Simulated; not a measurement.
# LiHg: further runs on the relaxed cell

One table from this session's results is given with a row withheld; the runs are named, their logs left out.

Computed with an electronic-structure code (DFT PBE, scalar-relativistic, plane waves, PAW, unless a step's input says otherwise).

1 further run of the same task is left out (set aside as unsound or not needed).

## The system as given

The structure is cubic, space group Pm-3m (No. 221). Conventional cell: a = 3.338 Å, b = 3.338 Å, c = 3.338 Å, α = 90.00°, β = 90.00°, γ = 90.00°. Li (site symmetry m-3m) is surrounded by 8 Hg at 2.89 Å. Around Hg (site symmetry m-3m) lie 8 Li at 2.89 Å.

As a file:

```cif
data_structure
_symmetry_space_group_name_H-M 'P 1'
_symmetry_Int_Tables_number 1
_cell_length_a 3.3384
_cell_length_b 3.3384
_cell_length_c 3.3384
_cell_angle_alpha 90.000
_cell_angle_beta 90.000
_cell_angle_gamma 90.000
_cell_volume 37.21
loop_
_atom_site_label
_atom_site_type_symbol
_atom_site_fract_x
_atom_site_fract_y
_atom_site_fract_z
_atom_site_occupancy
Li1 Li 0.00000 0.00000 0.00000 1
Hg1 Hg 0.50000 0.50000 0.50000 1
```

This cell was relaxed beforehand with the same method: volume 18.60 Å³/atom, gap on the mesh none (metal).

Set-up of the first run:

The input, input.yaml:

```yaml
crystal:
  lattice:
    - [3.3384414199, 0.0, 0.0]
    - [0.0, 3.3384414199, 0.0]
    - [0.0, 0.0, 3.3384414199]
  atoms:
    - { symbol: Li, position: [0.0, 0.0, 0.0] }
    - { symbol: Hg, position: [0.5, 0.5, 0.5] }
basis:
  ecutwfc: 420
kpoints:
  mp_grid: { grid: [12, 12, 12] }
  band_path:
    path:
      - [[0.0, 0.0, 0.0], [0.0, 0.5, 0.0], [0.5, 0.5, 0.0], [0.0, 0.0, 0.0], [0.5, 0.5, 0.5], [0.0, 0.5, 0.0]]
      - [[0.5, 0.5, 0.5], [0.5, 0.5, 0.0]]
    npoints: 14
hamiltonian:
  xc: pbe
scf:
  occupations: { method: gaussian, width: 0.1 }
  n_extra_bands: 6
output:
  forces: true
  stress: true
  eigenvalues: true
  populations: true
  dos: { projected: true, de: 0.02, nscf_kmesh: { grid: [18, 18, 18] } }
  bader: true
  write_density: true
  write_potential: true
  elf: true
  volumetric_format: npy
```

Command:

```sh
> dft run input.yaml --threads 1 --pin off --max-ram 2560MiB --backend cpu --events-out ev --progress --plain --runs-dir out
```

Steps of the session up to this table: Electronic structure at the relaxed geometry; The cell as listed, for comparison; The cell scaled to 0.97 of its volume; Point at V/V0 = 1.03; The cell scaled to 0.94 of its volume; The cell scaled to 1.06 of its volume; The cell scaled to 0.91 of its volume; Point at V/V0 = 1.10; Point at V/V0 = 0.88.

One table of the session follows, with a row left open; its other results are not shown here.

It belongs to the step «Fit of the equation of state». 

```
volume (Å³/atom)  energy above the lowest point (meV/atom)  pressure (GPa)
          16.371                                      34.7            5.71
          16.929                                      18.1            3.86
          17.488                                       7.5            2.32
          18.046                                       1.7            1.05
          18.604                                       0.0           -0.01
          19.162                                       1.6           -0.83
          19.720                                         ?               ?
          20.464                                      14.8           -2.32
```

**Question.** Estimate the row for volume (Å³/atom) = 19.720.

Worked estimate for «energy above the lowest point (meV/atom)». A straight line through the neighbours (19.162, 1.6) and (20.464, 14.8) gives 1.6 + (14.8 − 1.6) × (19.720 − 19.162) / (20.464 − 19.162) = 7.3; a parabola fitted to 3 rows on both sides gives 5.6.

**Answer.** energy above the lowest point (meV/atom): 5.7; pressure (GPa): -1.52. In «energy above the lowest point (meV/atom)» the line misses by +1.6 and the parabola by -0.1.

Wall times with 2 atoms in the input, where recorded: PBE single point (9 runs), 1.7 to 16 s each; PBE cell relaxation, 10 s. They ran on one thread of Intel Xeon Platinum 8488C (Sapphire Rapids). Each time covers all that its run computed. The hosts were shared with other jobs. The program was a development build.
